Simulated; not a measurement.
The system is YbAl3.

```
CELL_PARAMETERS angstrom
4.29210 0.00000 0.00000
0.00000 4.29210 0.00000
0.00000 0.00000 4.29210
ATOMIC_POSITIONS crystal
Yb 0.00000 0.00000 0.00000
Al 0.50000 0.00000 0.50000
Al 0.50000 0.50000 0.00000
Al 0.00000 0.50000 0.50000
```

The cell comes from a database or a generator and needn't be the stable form of this composition.

| Property | Result |
| --- | --- |
| Program | unnamed code |
| Task | relaxation of cell and atoms |
| Functional | PBE |
| Dispersion | D3(BJ) |
| Potentials or basis | built-in PAW |
| Cutoff | 420 eV (not typed: the program's choice for these potentials) |
| k mesh | 6 × 6 × 6 |
| Occupations | fermi-dirac, width 0.05 eV |
| Spin | collinear spin, ferromagnetic start |
| Starting moments | [1.0, 0.0, 0.0, 0.0] μB |

At the start: volume 19.77 Å³/atom.

**Question.** How do energy, volume and symmetry change on relaxing?

**Answer.** It ends after 5 steps and the volume is 18.08 Å³/atom (-8.5 %); space group Pm-3m (No. 221, to 0.05 Å); moment 0.00 μB per cell.

Step by step:
| step | energy change (eV) | largest force (eV/Å) | volume (Å³) |
| --- | --- | --- | --- |
| 1 | 0.0000 | 0.0000 | 79.07 |
| 2 | -0.0965 | 0.0000 | 69.16 |
| 3 | -0.1304 | 0.0000 | 72.80 |
| 4 | -0.1313 | 0.0000 | 72.33 |
| 5 | -0.1301 | 0.0000 | 72.33 |

Final structure:
```
CELL_PARAMETERS angstrom
4.16648 0.00000 0.00000
0.00000 4.16648 0.00000
0.00000 0.00000 4.16648
ATOMIC_POSITIONS crystal
Yb 0.00000 0.00000 0.00000
Al 0.50000 0.00000 0.50000
Al 0.50000 0.50000 0.00000
Al 0.00000 0.50000 0.50000
```

Caveat: the plane-wave basis is chosen anew once the cell has moved, so the energies of steps on either side of that aren't comparable; without U or exact exchange the f levels are misplaced, which can close gaps and shift moments and volumes; the starting moments weren't kept.

The PBE+D3(BJ) cell relaxation behind this (4 atoms in its input) took 9 s on 2 threads of Intel Xeon Platinum 8488C (Sapphire Rapids), with a peak memory of 0.45 GiB. Launch command: `dft run input.yaml --threads 2 --pin off --max-ram 5632MiB --backend cpu --events-out ev --progress --plain --runs-dir out`. The host was shared with other jobs. The program was a development build.
